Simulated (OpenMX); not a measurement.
**TlCl under changes of volume**

One of the cells (28.179 Å³/atom); the others are scaled copies at fixed shape and fractional positions:

```
Tl Cl
1.0
     3.83400    0.00000    0.00000
     0.00000    3.83400    0.00000
     0.00000    0.00000    3.83400
Tl Cl
1 1
Direct
  0.00000 0.00000 0.00000
  0.50000 0.50000 0.50000
```

```yaml
Program: OpenMX 3.8.5
Functional: PBE
Potentials_or_basis: OpenMX 2013 PBE set, Tl8.0-s3p2d2f2, Cl7.0-s3p2d2f1, fixed grid of 50 × 50 × 50 points
k_mesh: 7 × 7 × 7
Occupations: fermi-dirac, width 0.05 eV
Spin: no spin polarisation
```

| volume (Å³/atom) | energy over the lowest point (meV/atom) | gap on the mesh (eV) |
| --- | --- | --- |
| 26.488 | 34.51 | 2.46 |
| 27.052 | ? | ? |
| 27.615 | 14.53 | 2.51 |
| 28.179 | 8.13 | 2.53 |
| 28.743 | 3.68 | 2.56 |
| 29.306 | 1.06 | 2.58 |
| 29.870 | 0.00 | 2.60 |

What does the run at 27.052 Å³/atom give?

Energy over the lowest point 23.25 meV/atom; gap on the mesh 2.48 eV.

Worked out: A Birch-Murnaghan fit of order 3 (a polynomial in V^(-2/3)) to the other rows has its minimum at 30.01 Å³/atom, just outside them, with B0 = V·E''(V) = 20 GPa and B' = 5.5. It gives 23.23 meV/atom at 27.052 Å³/atom, against the run's 23.25. A straight line through the other rows of the gap, of slope 1.18 eV per unit of ln V (its deformation potential), gives 2.49 eV, against the run's 2.48.

Energies are extrapolated to zero smearing.

Caveats: spin-orbit coupling is left out, which as a rule narrows the gap of such compounds by several tenths of an eV; an odd mesh through Γ misses points on the zone boundary, where band edges often lie; the basis of atomic orbitals isn't converged, which shifts pressures, moduli and gaps.

Time and hardware: 7 timed runs behind this (PBE single point; inputs of 2 atoms) took 2.1 to 2.5 min of wall time each (median 2.2 min), on one thread of Arm Neoverse V2. Launch command: `openmx TlCl.dat -nt 1 > TlCl.std`. The hosts were shared with other jobs, which can slow a run.
